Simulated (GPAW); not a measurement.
BaTiO3:

```
Ba Ti O
1.0
     3.99980    0.00000    0.00000
     0.00000    3.99980    0.00000
     0.00000    0.00000    4.01800
Ba Ti O
1 1 3
Direct
  0.00000 0.00000 0.00000
  0.50000 0.50000 0.49000
  0.00000 0.50000 0.51700
  0.50000 0.00000 0.51700
  0.50000 0.50000 0.01900
```

| Quantity | Value |
| --- | --- |
| Program | GPAW 26.7.0 |
| Task | relaxation of cell and atoms |
| Functional | PBEsol |
| Potentials or basis | PAW data sets generated in the run's folder for this functional |
| Cutoff | 800 eV |
| Basis | pw |
| k mesh | 4 × 4 × 4 |
| Occupations | fermi-dirac, width 0.05 eV |
| Spin | no spin polarisation |

At the start: pressure -2.3 GPa; volume 12.86 Å³/atom.

**Question.** Where does the relaxation end?

**Answer.** Over 22 steps the energy falls by 3.0 meV/atom and the volume is 12.77 Å³/atom (-0.7 %); space group P4mm (No. 99, to 0.05 Å).

Step by step:
| step | energy change (eV) | largest force (eV/Å) | pressure (GPa) | volume (Å³) |
| --- | --- | --- | --- | --- |
| 1 | 0.0000 | 0.3161 | -2.33 | 64.28 |
| 2 | -0.0023 | 0.2754 | -2.07 | 64.21 |
| 3 | -0.0060 | 0.1934 | -1.56 | 64.07 |
| 4 | -0.0090 | 0.0763 | -0.84 | 63.89 |
| 5 | -0.0100 | 0.0703 | 0.01 | 63.68 |
| 6 | -0.0100 | 0.0663 | 0.01 | 63.68 |
| 7 | -0.0102 | 0.0584 | -0.01 | 63.68 |
| 8 | -0.0104 | 0.0472 | -0.02 | 63.68 |
| 9 | -0.0106 | 0.0333 | -0.04 | 63.68 |
| 10 | -0.0109 | 0.0197 | -0.05 | 63.68 |
| 11 | -0.0111 | 0.0177 | -0.07 | 63.68 |
| 12 | -0.0113 | 0.0249 | -0.08 | 63.68 |
| 13 | -0.0116 | 0.0322 | -0.08 | 63.68 |
| 14 | -0.0118 | 0.0469 | -0.07 | 63.67 |
| 15 | -0.0122 | 0.0577 | -0.04 | 63.66 |
| 16 | -0.0125 | 0.0615 | 0.01 | 63.66 |
| 17 | -0.0129 | 0.0563 | 0.09 | 63.65 |
| 18 | -0.0135 | 0.0405 | 0.19 | 63.65 |
| 19 | -0.0139 | 0.0158 | 0.28 | 63.66 |
| 20 | -0.0144 | 0.0148 | 0.34 | 63.69 |
| 21 | -0.0148 | 0.0223 | 0.30 | 63.75 |
| 22 | -0.0152 | 0.0126 | 0.15 | 63.84 |

Final structure:
```
Ba Ti O
1.0
     3.96523    0.00000    0.00000
     0.00000    3.96523    0.00000
     0.00000    0.00000    4.06028
Ba Ti O
1 1 3
Direct
  0.00000 0.00000 0.99813
  0.50000 0.50000 0.48187
  0.00000 0.50000 0.51739
  0.50000 0.00000 0.51739
  0.50000 0.50000 0.02830
```

Caveat: the k mesh is coarse; the real-space grid changes only in steps as the cell moves.

Time and hardware: the PBEsol cell relaxation behind this (5 atoms in its input) needed 6.1 min of wall time on one thread of AMD EPYC 9R45 (Zen 5). The host was shared, so the time is rough.
